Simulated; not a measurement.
# TiO2 with nitrogen replacing O — gradients around a point defect

Defect: nitrogen replacing O, cell charge -1, 48 atoms; a supercell of TiO2 (space group Pbcn) built from a COD entry, with all atoms left at the host's positions.

```yaml
crystal:
  lattice:
    - [-4.51500, 5.49700, 4.93900]
    - [4.51500, -5.49700, 4.93900]
    - [4.51500, 5.49700, -4.93900]
  atoms:
    - { symbol: Ti, position: [0.21050, 0.12500, 0.08550] }
    - { symbol: Ti, position: [0.71050, 0.62500, 0.08550] }
    - { symbol: Ti, position: [0.71050, 0.12500, 0.58550] }
    - { symbol: Ti, position: [0.21050, 0.62500, 0.58550] }
    - { symbol: Ti, position: [0.53950, 0.62500, 0.41450] }
    - { symbol: Ti, position: [0.03950, 0.12500, 0.41450] }
    - { symbol: Ti, position: [0.03950, 0.62500, 0.91450] }
    - { symbol: Ti, position: [0.53950, 0.12500, 0.91450] }
    - { symbol: Ti, position: [0.78950, 0.37500, 0.41450] }
    - { symbol: Ti, position: [0.28950, 0.87500, 0.41450] }
    - { symbol: Ti, position: [0.28950, 0.37500, 0.91450] }
    - { symbol: Ti, position: [0.78950, 0.87500, 0.91450] }
    - { symbol: Ti, position: [0.46050, 0.37500, 0.58550] }
    - { symbol: Ti, position: [0.96050, 0.87500, 0.58550] }
    - { symbol: Ti, position: [0.96050, 0.37500, 0.08550] }
    - { symbol: Ti, position: [0.46050, 0.87500, 0.08550] }
    - { symbol: N, position: [0.39400, 0.34900, 0.33100] }
    - { symbol: O, position: [0.89400, 0.84900, 0.33100] }
    - { symbol: O, position: [0.89400, 0.34900, 0.83100] }
    - { symbol: O, position: [0.39400, 0.84900, 0.83100] }
    - { symbol: O, position: [0.51800, 0.56300, 0.16900] }
    - { symbol: O, position: [0.01800, 0.06300, 0.16900] }
    - { symbol: O, position: [0.01800, 0.56300, 0.66900] }
    - { symbol: O, position: [0.51800, 0.06300, 0.66900] }
    - { symbol: O, position: [0.35600, 0.68700, 0.45500] }
    - { symbol: O, position: [0.85600, 0.18700, 0.45500] }
    - { symbol: O, position: [0.85600, 0.68700, 0.95500] }
    - { symbol: O, position: [0.35600, 0.18700, 0.95500] }
    - { symbol: O, position: [0.23200, 0.40100, 0.54500] }
    - { symbol: O, position: [0.73200, 0.90100, 0.54500] }
    - { symbol: O, position: [0.73200, 0.40100, 0.04500] }
    - { symbol: O, position: [0.23200, 0.90100, 0.04500] }
    - { symbol: O, position: [0.60600, 0.65100, 0.66900] }
    - { symbol: O, position: [0.10600, 0.15100, 0.66900] }
    - { symbol: O, position: [0.10600, 0.65100, 0.16900] }
    - { symbol: O, position: [0.60600, 0.15100, 0.16900] }
    - { symbol: O, position: [0.48200, 0.43700, 0.83100] }
    - { symbol: O, position: [0.98200, 0.93700, 0.83100] }
    - { symbol: O, position: [0.98200, 0.43700, 0.33100] }
    - { symbol: O, position: [0.48200, 0.93700, 0.33100] }
    - { symbol: O, position: [0.64400, 0.31300, 0.54500] }
    - { symbol: O, position: [0.14400, 0.81300, 0.54500] }
    - { symbol: O, position: [0.14400, 0.31300, 0.04500] }
    - { symbol: O, position: [0.64400, 0.81300, 0.04500] }
    - { symbol: O, position: [0.76800, 0.59900, 0.45500] }
    - { symbol: O, position: [0.26800, 0.09900, 0.45500] }
    - { symbol: O, position: [0.26800, 0.59900, 0.95500] }
    - { symbol: O, position: [0.76800, 0.09900, 0.95500] }
```

Atom numbers follow the list; atoms alike are taken as one site, whose name carries the number of the first.

The defect sits at fractional position (0.3940, 0.3490, 0.3310).

Computed with an electronic-structure code: DFT, PBE, plane waves and PAW, scalar-relativistic, 420 eV cutoff, Γ-centred 3×3×3 k-points, Fermi–Dirac smearing 0.01 eV, cell charge -1.

C_Q = eQV_zz/h, which is 24.18 MHz for Q = 1 b and V_zz = 10²¹ V/m²; η = (V_xx − V_yy)/V_zz.

Moments used: Q(14N) = 20.44 mb; Q(47Ti) = 302.0 mb; Q(17O) = -25.58 mb.

The last gradient column comes from a run on the pure host: its own cell of 12 atoms at the same lattice, PBE, 6×5×6 k-points, atoms as given. Small differences can come from the two k-meshes. The host run has forces up to 0.7 eV/Å, so its positions are off equilibrium and its gradients hang on them. Its pressure is 7 GPa.

Problem. List the sites by distance from the defect with their parameters.

Solution. The run is not spin-polarised.

```
site  atoms alike  distance (Å)  V_zz (10²¹ V/m²)     η  C_Q (MHz)  V_zz (η) in the pure host
   N            1          0.00             -1.68  0.99     -0.831             O -2.75 (0.56)
 Ti1            1          1.89             -3.48  0.74      -25.4                2.89 (0.36)
 Ti5            1          1.95              4.52  0.93       33.0                2.89 (0.36)
Ti13            1          2.05             -3.37  0.72      -24.6                2.89 (0.36)
 O29            1          2.51             -2.64  0.55       1.63               -2.75 (0.56)
 O33            1          2.52             -2.37  0.51       1.47               -2.75 (0.56)
 O41            1          2.77             -2.77  0.48       1.71               -2.75 (0.56)
 O43            1          2.77             -2.68  0.58       1.66               -2.75 (0.56)
 O25            1          2.79             -2.74  0.50       1.69               -2.75 (0.56)
 O28            1          2.79             -2.88  0.71       1.78               -2.75 (0.56)
 O45            1          2.82             -2.39  0.78       1.48               -2.75 (0.56)
 O46            1          2.82             -2.91  0.60       1.80               -2.75 (0.56)
 Ti7            1          4.83              3.00  0.29       21.9                2.89 (0.36)
 O19            1          5.50             -2.81  0.55       1.74               -2.75 (0.56)
```

The nearest sites are listed, then the nearest (where missing) and the farthest of each element: 14 of 48 sites, with |V_zz| up to 3.13 on the others.

Against the pure host, among the host's own atoms, the gradient tensor moves most on Ti5 at 1.95 Å, by 3.22 along its most changed direction (V_zz from 2.89 to 4.52); on O19, the farthest listed (5.50 Å), it moves by 0.10. On Ti1 and Ti13 the largest value lies along another axis than in the host, so the two V_zz can't be compared directly.

The impurity has 3 Ti at 1.89–2.05 Å; also 1 Ti at 3.26 Å.

The defect repeats with the cell of 48 atoms, so it feels its images. O19 lies about as near to a second image as to the first, so V_zz and η there (zeros too) aren't those beside a lone defect. A uniform background compensates the cell's charge. The cell keeps the host's lattice, and with the defect in it the PBE pressure is 6 GPa (in a charged cell this depends on the convention for the mean potential). The neighbours have not yet relaxed around the defect (largest force 2.1 eV/Å), and relaxing can change the values around it severalfold. Where η is near 1 the sign of V_zz means little.

Hardware: 4 threads of Arm Neoverse V1 (aarch64; 8 cores open to the job, memory cap 8.0 GiB, no GPU), a shared host with a load of 0.2 a core. Wall time 2 min, CPU time 8 min, peak memory 3 GiB.
